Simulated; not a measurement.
**Ag2F: what symmetry allows forces and stress to be**

```
Ag F
1.0
     2.89119    0.00000    0.00000
    -1.44559    2.50384    0.00000
     0.00000    0.00000    5.43807
Ag F
2 1
Direct
  0.66667 0.33333 0.25107
  0.33333 0.66667 0.74893
  0.00000 0.00000 0.00000
```

Computed with DFT PBE, scalar-relativistic, plane waves, PAW.

Settings: cutoff 420 eV, Γ-centred mesh 18×18×8 on the computed 3-atom cell, Gaussian smearing of 0.10 eV; no spin polarisation.

This distorted cell has space group P-3m1, with 12 operations.

Q: Without a calculation: in which directions can each atom feel a force?

A: A force must be left unchanged by every operation that keeps its atom in place, so it lies in the space that those operations leave fixed. Atoms that the group maps onto each other feel forces of one size.
| atom | site symmetry | operations at the site | equivalent to atom | allowed force (Cartesian) |
| --- | --- | --- | --- | --- |
| Ag1 | 3m. | 6 | 1 | along (0.00, 0.00, 1.00) |
| Ag2 | 3m. | 6 | 1 | along (0.00, 0.00, 1.00) |
| F3 | -3m. | 12 | 3 | none |

That leaves 1 independent force component of 9. A relaxation in this cell that keeps the symmetry moves the atoms in these directions alone.

Q: And the stress tensor?

A: It must be invariant under the point group, which leaves 2 independent components: yz, xz, xy vanish; xx = yy.

Q: Do the computed values obey this?

A: Yes. Forces (eV/Å):
```
Ag1  0.000  0.000  5.296
Ag2  0.000  0.000 -5.296
F3   0.000  0.000  0.000
```

Stress (GPa, compression positive, xx yy zz yz xz xy): 39.92 39.92 45.38 0.00 0.00 0.00. The program imposes the same operations on density, forces and stress, so this confirms the analysis and is no independent test of the calculation.

Spin polarisation was left out, and a magnetic state may lie lower.

Time and hardware: the PBE single point behind this (3 atoms in its input) needed 13 s (wall time) on one thread (processor not recorded). The command was `dft run input.yaml --threads 1 --pin off --max-ram 1331MiB --backend cpu --events-out ev --progress --plain --runs-dir out`. The program was a development build.
